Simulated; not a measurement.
CdPS3 (C2/m) from a database structure, relaxed with r2SCAN+rVV10. The symmetry is C2/m (No. 12, monoclinic); conventional cell a = 6.213 Å, b = 10.762 Å, c = 6.892 Å, β = 107.2°, 22.01 Å³ an atom. Cd has 6 S at 2.72–2.73 Å; P has 3 S at 2.03 Å and 1 P at 2.24 Å; S has 1 P at 2.03 Å and 2 Cd at 2.72–2.73 Å; S has 1 P at 2.03 Å and 2 Cd at 2.72 Å.

```
Cd P S
1.0
     3.10669   -5.38099   -0.00726
     3.10669    5.38099   -0.00726
    -2.02019    0.00000    6.58887
Cd P S
2 2 6
Direct
  0.33227 0.66773 0.00000
  0.66773 0.33227 0.00000
  0.05528 0.05528 0.17012
  0.94472 0.94472 0.82988
  0.39692 0.08332 0.25787
  0.91668 0.60308 0.74213
  0.23191 0.23191 0.74599
  0.76809 0.76809 0.25401
  0.60308 0.91668 0.74213
  0.08332 0.39692 0.25787
```

The questions ask for values computed with an electronic-structure code on this geometry. The values are computed, non-magnetic, and not measurements.

Problem. Is there a gap with LDA, and of what kind?

Solution. With LDA the valence top lies at k = (1/3, 1/3, 0.401) and the conduction bottom at Γ, 1.54 eV higher; the smallest vertical gap, at Γ, is 2.08 eV.

Problem. Estimate the gap with PBE+SOC on 6×6×4.

Solution. PBE+SOC gives an indirect gap of 1.79 eV, from k = (1/3, 1/3, 0.401) to Γ; the least direct gap is 2.31 eV at Γ. The gap differs by +0.25 eV from LDA's.

Problem. How does the gap change from LDA to r2SCAN (6×6×4)?

Solution. With r2SCAN the valence top lies at k = (1/3, 1/3, 0.401) and the conduction bottom at Γ, 2.30 eV higher; the smallest vertical gap, at Γ, is 2.84 eV. The gap differs by +0.76 eV from LDA's.

Problem. Order these levels by the gap that they give, smallest first.
A. PBE0
B. r2SCAN
C. HSE06
D. r2SCAN0
E. LDA
F. DDH-PBE0

Solution. E (1.54 eV), B (2.30 eV), C (2.88 eV), F (2.95 eV), A (3.57 eV), D (3.89 eV).

Problem. Roughly how does the cost of the LDA run (6×6×4) compare with r2SCAN's (6×6×4)?

Solution. About 0.4 times as much (50 core-seconds against 2.1 core-minutes, on 4 threads of Intel(R) Xeon(R) Platinum 8259CL CPU @ 2.50GHz (Skylake/Cascade Lake) (shared host)).

Problem. How strongly does the crystal screen a field with clamped ions (PBE)?

Solution. The clamped-ion dielectric constant comes out as a tensor with principal values 4.49, 6.82, 6.84. Born charges, averaged over directions: Cd +2.45, P +2.26, S -1.58 e.

Problem. What do these levels agree on?

Solution. Among these functionals the gap stays indirect.

Only the levels marked +SOC include spin-orbit coupling.

Where an edge lies off the special points, it is a point of the mesh or the k point where a search put PBE's edge or least direct gap, reused for the other functionals, whose own edges may lie a little apart.

Coordinates of k points refer to the reciprocal vectors of the primitive cell of the runs.

The meshes of the hybrids are coarse, so their gaps aren't converged to the digits shown.

PBE's own run along the path (1.80 eV) came before the search for the edges and missed one, so it isn't listed.
